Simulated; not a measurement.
Level of theory: DFT PBE, scalar-relativistic, plane waves, PAW. Settings: cutoff 420 eV, Γ-centred meshes spaced at most about 0.3 Å⁻¹ (2π included), Gaussian smearing. Spin is collinear.

All energies are static (0 K, no zero-point motion).

Compare these two cells of Cs₂MnS₂, each relaxed at this level.

A. (opposed moments near 3.8 μB on the magnetic atoms; signs in the order of the file 0 0 0 0 + − 0 0 0 0)

```yaml
crystal:
  lattice:
    - [-3.13773, 3.78897, 6.99073]
    - [3.13773, -3.78897, 6.99073]
    - [3.13773, 3.78897, -6.99073]
  atoms:
    - { symbol: Cs, position: [0.81362, 0.39805, 0.91559] }
    - { symbol: Cs, position: [0.18638, 0.10197, 0.58443] }
    - { symbol: Cs, position: [0.51754, 0.60195, 0.41557] }
    - { symbol: Cs, position: [0.48246, 0.89803, 0.08441] }
    - { symbol: Mn, position: [0.00000, 0.00000, 0.00000] }
    - { symbol: Mn, position: [0.00000, 0.50000, 0.50000] }
    - { symbol: S, position: [0.73686, 0.15732, 0.07953] }
    - { symbol: S, position: [0.26314, 0.34266, 0.42046] }
    - { symbol: S, position: [0.92221, 0.84268, 0.57954] }
    - { symbol: S, position: [0.07780, 0.65734, 0.92047] }
```

B. (parallel moments up to 3.8 μB)

```yaml
crystal:
  lattice:
    - [5.83057, 0.00000, 0.00000]
    - [-2.91529, 5.04942, 0.00000]
    - [0.00000, 0.00000, 9.82818]
  atoms:
    - { symbol: Cs, position: [0.33333, 0.66667, 0.78638] }
    - { symbol: Cs, position: [0.66667, 0.33333, 0.21362] }
    - { symbol: Mn, position: [0.00000, 0.00000, 0.50000] }
    - { symbol: S, position: [0.00000, 0.00000, 0.72419] }
    - { symbol: S, position: [0.00000, 0.00000, 0.27581] }
```

Question: Which is lower in energy, and by how much?

Answer: A is lower, by 0.33 eV/atom. A has space group Ibam (No. 72), 33.2 Å³/atom and a gap of 1.96 eV on its mesh; B has space group P-3m1 (No. 164), 57.9 Å³/atom and a gap of 0.65 eV. Counting S atoms around Cs and Mn (those within 1.25 times the shortest such distance or 1.15 times the sum of covalent radii), A has Cs 6, Mn 4 and B has Cs 3, Mn 2. Their magnetic states differ too, which can make part of the margin. The denser one is the lower, and pressure would at first widen the difference. In A, Cs has 6 S at 3.46–3.90 Å, 2 Mn at 3.63 Å and 2 Cs at 4.02 Å; Mn has 4 S at 2.41 Å, 2 Mn at 3.14 Å and 4 Cs at 3.63 Å; around S lie 2 Mn at 2.41 Å, 6 Cs at 3.46–3.90 Å and 1 S at 3.66 Å. In B, Cs has 3 S at 3.42 Å; Mn is surrounded by 2 S at 2.20 Å; S is surrounded by 1 Mn at 2.20 Å and 3 Cs at 3.42 Å. Origin: A, reached from a Materials Project cell; B, invented.

Kohn–Sham gaps at this level usually fall short of measured ones. No Hubbard U is applied to the 3d shell of Mn. Another magnetic order may lie lower. Cells relaxed within their symmetry can be saddle points.
